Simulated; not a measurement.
## A sheet of NiO$_{2}$ under strain

A free-standing layer, 3 atoms in a cell of 2.811 × 2.811 Å at 120° (P-3m1), 1.89 Å between its outer nuclei. The program: PBE+D3(BJ), PAW, 420 eV, 12×12×1 mesh. It is strained by x per cent equally along both axes, atoms relaxed; y is the tensile stress along x per length. The small cell can't ripple, as a free sheet would under compression.

| x (%) | y (N/m) |
| --- | --- |
| -4.0 | -8.23 |
| -2.0 | -3.83 |
| 0.0 | 0.01 |
| 2.0 | ? |
| 4.0 | 6.11 |
| 7.0 | 9.48 |

Fit y = c1 x + c2 x² to the other rows, give the stiffness, and predict the missing row.

Least squares on the rows shown. y = 1.797 x − 0.06372 x². The stiffness C11 + C12 is 100 c1 = 180 N/m, and the parabola would peak at x = 14 %, far outside the rows, so that is no strength. At x = 2.0 the fit asked for gives 3.34 N/m. The run gave 3.30 N/m, so the fit is 0.04 N/m too high, within twice the rms miss on the fitted rows (0.03 N/m).

Time and hardware: 7 of the runs behind this (inputs of 3 atoms) needed 7.2 to 27 s of wall time each (median 9.5 s), on 2 threads of Intel Xeon 6975P-C (Granite Rapids) or Intel Xeon Platinum 8259CL (Skylake/Cascade Lake). The hosts were shared, and the program was a development build.
